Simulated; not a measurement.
**RbYS₂: computed DOS**

```xyz
4
Lattice="2.0222 1.1675 7.6089 -2.0222 1.1675 7.6089 0.0000 -2.3350 7.6089" Properties=species:S:1:pos:R:3 pbc="T T T"
Rb    0.0000    0.0000    0.0000
Y     0.0000    0.0000   11.4134
S     0.0000    0.0000    5.2707
S     0.0000    0.0000   17.5560
```

Conventional cell: a = 4.044 Å, b = 4.044 Å, c = 22.827 Å, α = 90.00°, β = 90.00°, γ = 120.00°. Rb (atom 1) has 6 S at 3.30 Å as nearest neighbours. Y (atom 2) has 6 S at 2.76 Å as nearest neighbours. S (atom 3) is surrounded by 3 Y at 2.76 Å.

Structure: COD 2105804, as refined from experiment and not relaxed.

Level of theory: DFT, PBE, all-electron LAPW, scalar-relativistic.

Numerical set-up: a Γ-centred 8×8×8 k mesh, Fermi–Dirac smearing of 0.01 eV, basis error target 0.5 meV/atom, no spin polarisation.

States per eV and cell, averaged over 0.4 eV, from -11.4 to 6.0 eV, with energies (bin centres) from the valence-band top; empty bins are left out. The partial columns, the largest 4 alone, are projections on Löwdin-orthogonalised atomic shells (those that the program's projection atoms carry: the occupied ones and, for some elements, an empty d or f shell; other empty shells have no column), summed over atoms of an element. Weights on diffuse s and p shells depend on that basis and aren't pure angular character.

```
E (eV)  total  S 3p  Y 4d  Rb 4p  S 3s
 -11.3   1.03  0.00  0.01   0.12  0.64
 -10.9   7.13  0.03  0.51   1.49  4.62
 -10.5   1.84  0.00  0.11   0.22  1.41
 -10.1   2.77  0.04  0.05   2.28  0.39
  -9.7  11.40  0.11  0.11  10.00  1.12
  -9.3   0.84  0.01  0.01   0.62  0.19
  -2.9   0.51  0.34  0.09   0.00  0.00
  -2.5   3.99  2.82  0.55   0.03  0.08
  -2.1   4.21  3.30  0.56   0.04  0.04
  -1.7   2.85  2.22  0.48   0.02  0.01
  -1.3   8.05  6.28  1.47   0.05  0.05
  -0.9   4.64  4.11  0.31   0.03  0.03
  -0.5   4.52  4.16  0.18   0.02  0.02
  -0.1   1.23  1.17  0.03   0.01  0.00
   2.3   0.04  0.00  0.03   0.00  0.00
   2.7   0.90  0.08  0.65   0.00  0.00
   3.1   2.10  0.20  1.54   0.00  0.01
   3.5   2.05  0.16  1.59   0.00  0.01
   3.9   1.85  0.13  1.35   0.00  0.03
   4.3   2.73  0.28  1.77   0.00  0.08
   4.7   3.66  0.32  2.26   0.01  0.11
   5.1   4.89  0.26  3.11   0.01  0.11
   5.5   3.18  0.26  1.05   0.01  0.09
   5.9   5.05  0.58  2.01   0.01  0.13
```

(1) Which of the resolved shells contributes most in the top eV of the valence band?

(2) Where is the centre of the filled Y 4d states between -13 eV and the top of the filled states?

Results:

(1) S 3p, with 92 % of all states there; Y 4d follows with 4 %.

(2) -3.25 eV from the valence-band top.

Time and hardware: the run behind this (4 atoms in its input) took 53 s (wall time) on one thread (processor not recorded). The program was a development build.
